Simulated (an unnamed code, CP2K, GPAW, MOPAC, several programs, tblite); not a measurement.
## Many methods on one cell: SrC₂ (C2/c)

A 6-atom cell of SrC₂ (C2/c) from a materials database, relaxed with r2SCAN in the unnamed code, was computed with several methods. It is monoclinic, C2/c (No. 15); conventional cell a = 7.040 Å, b = 4.455 Å, c = 7.721 Å, β = 107.3°, 19.26 Å³ an atom. Around Sr lie 8 C at 2.76–2.99 Å; around C lie 1 C at 1.25 Å and 4 Sr at 2.76–2.99 Å. No spin polarisation and no zero-point or thermal motion.

```yaml
crystal:
  lattice:
    - [3.52019, -2.22730, 0.01936]
    - [3.52019, 2.22730, 0.01936]
    - [-2.33869, 0.00000, 7.35798]
  atoms:
    - { symbol: Sr, position: [0.17952, 0.82048, 0.75000] }
    - { symbol: Sr, position: [0.82048, 0.17952, 0.25000] }
    - { symbol: C, position: [0.42384, 0.13230, 0.55615] }
    - { symbol: C, position: [0.86770, 0.57616, 0.94385] }
    - { symbol: C, position: [0.13230, 0.42384, 0.05615] }
    - { symbol: C, position: [0.57616, 0.86770, 0.44385] }
```

Gaps and times are for a single point on this cell; volume and bulk modulus come from each method's own relaxation or energy curve at fixed shape, which is too stiff where a cell has free coordinates or axes. Times are rough, from shared hosts (Arm Neoverse V2), and each method has its own mesh and cell size. A double dagger marks a value from a curve with shape and coordinates held. PM7 (MOPAC) and GFN1-xTB (tblite): levels, charges or heat of formation failed a check of plausibility, so no values are given. PM6 (MOPAC), PM7 (MOPAC), GFN1-xTB (tblite), GFN2-xTB (tblite) treat a cluster of cells at its zone centre, which samples few k points: where these miss a band edge, the gap comes out too large for that reason alone. Gaps from k meshes are read at a limited set of points (mesh, symmetry points, PBE's band edges), so each method's own least gap may be somewhat smaller. xTB and the PM methods were fitted mostly to molecules, and can miss a solid's gap by electronvolts. Minimal bases can be far off for gaps. GLLB-SC's gap includes the derivative discontinuity. d marks a direct gap, i an indirect one (no mark: not told apart), a dash a value that wasn't computed or didn't pass its checks.

```json
{"method": "light PBE (260 eV, its own mesh)", "kind": "light plane-wave", "gap (eV)": "2.16 i", "own volume (Å³/atom)": "–", "bulk modulus (GPa)": "–", "atoms computed": "6", "processor time": "1.4 s"}
{"method": "PM6 (MOPAC)", "kind": "semi-empirical", "gap (eV)": "7.37", "own volume (Å³/atom)": "–", "bulk modulus (GPa)": "–", "atoms computed": "96", "processor time": "–"}
{"method": "PM7 (MOPAC)", "kind": "semi-empirical", "gap (eV)": "–", "own volume (Å³/atom)": "–", "bulk modulus (GPa)": "–", "atoms computed": "96", "processor time": "–"}
{"method": "GFN1-xTB (tblite)", "kind": "tight binding", "gap (eV)": "–", "own volume (Å³/atom)": "–", "bulk modulus (GPa)": "–", "atoms computed": "96", "processor time": "–"}
{"method": "GFN2-xTB (tblite)", "kind": "tight binding", "gap (eV)": "2.09", "own volume (Å³/atom)": "17.77‡", "bulk modulus (GPa)": "61‡", "atoms computed": "96", "processor time": "–"}
{"method": "PBE/SZV (CP2K)", "kind": "small basis", "gap (eV)": "3.96 i", "own volume (Å³/atom)": "19.91‡", "bulk modulus (GPa)": "86‡", "atoms computed": "6", "processor time": "–"}
{"method": "PBE", "kind": "semilocal", "gap (eV)": "2.20 i", "own volume (Å³/atom)": "19.54", "bulk modulus (GPa)": "78‡", "atoms computed": "6", "processor time": "12 s"}
{"method": "PBE/DZVP (CP2K)", "kind": "small basis", "gap (eV)": "2.14 i", "own volume (Å³/atom)": "19.37‡", "bulk modulus (GPa)": "82‡", "atoms computed": "6", "processor time": "–"}
{"method": "r2SCAN", "kind": "semilocal", "gap (eV)": "2.53 i", "own volume (Å³/atom)": "19.26", "bulk modulus (GPa)": "83‡", "atoms computed": "6", "processor time": "30 s"}
{"method": "GLLB-SC (GPAW)", "kind": "model potential", "gap (eV)": "4.55", "own volume (Å³/atom)": "–", "bulk modulus (GPa)": "–", "atoms computed": "6", "processor time": "–"}
```

Against r2SCAN (2.53 eV) the nearest gap at the points sampled is that of PBE (-0.34 eV) and the farthest that of PM6 (MOPAC) (+4.83 eV). r2SCAN is only a yardstick of convenience: semilocal gaps usually lie below measured ones, which GLLB-SC and hybrids aim to mend.

Volumes against r2SCAN's: PBE +1.4 %.

Spin-orbit coupling is left out.
